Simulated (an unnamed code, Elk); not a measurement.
**How settings move the results for Fe**

```
CELL_PARAMETERS angstrom
2.43416 0.00000 0.00000
-1.21708 2.10804 0.00000
0.00000 0.00000 3.84193
ATOMIC_POSITIONS crystal
Fe 0.33333 0.66667 0.25000
Fe 0.66667 0.33333 0.75000
```

Atom numbers follow the list: Fe1, Fe2.

Structure from Materials Project entry mp-136 (possibly hypothetical), not relaxed further.

Spin polarisation is left out, and whether a magnetic state lies lower isn't shown here.

Sphere radii of the base run: Fe 2.06 bohr.

Method: Elk 11.2.3 with local patches, DFT, PBE, all-electron APW+lo, Dirac cores, scalar-relativistic bands.

Numerical set-up: a Γ-centred 13×13×8 k mesh, Fermi–Dirac smearing of 0.0272 eV, R·Kmax = 8 on the mean sphere radius, lmax = 10, no spin polarisation; the unnamed code's LAPW agrees with Elk's plain run of this crystal in finding no gap (where the two part, Elk's levels and gaps are left out). One setting is then changed at a time.

| basis extension | free energy less the base's (meV/atom) | Vzz Fe1 (10²¹ V/m²) | Fe1 1s below the Fermi level (eV) | charge in the sphere of Fe1 (e) | loops | basis size at Γ |
| --- | --- | --- | --- | --- | --- | --- |
| as above (base) | 0.0 | -0.45 | 6990.83 | 24.432 | 17 | 181 |
| nxlo = 2 with conduction local orbitals | -9.0 | -0.47 | 6990.83 | 24.432 | 17 | 331 |
| linearisation energies follow the Fermi level | -2.8 | -0.45 | 6990.83 | 24.432 | 17 | 181 |

Wall-clock times with 2 atoms in the input: unnamed code, 90 s, on one thread of Intel Xeon Platinum 8488C (Sapphire Rapids), where recorded. Some hosts were shared, and the unnamed code was a development build.
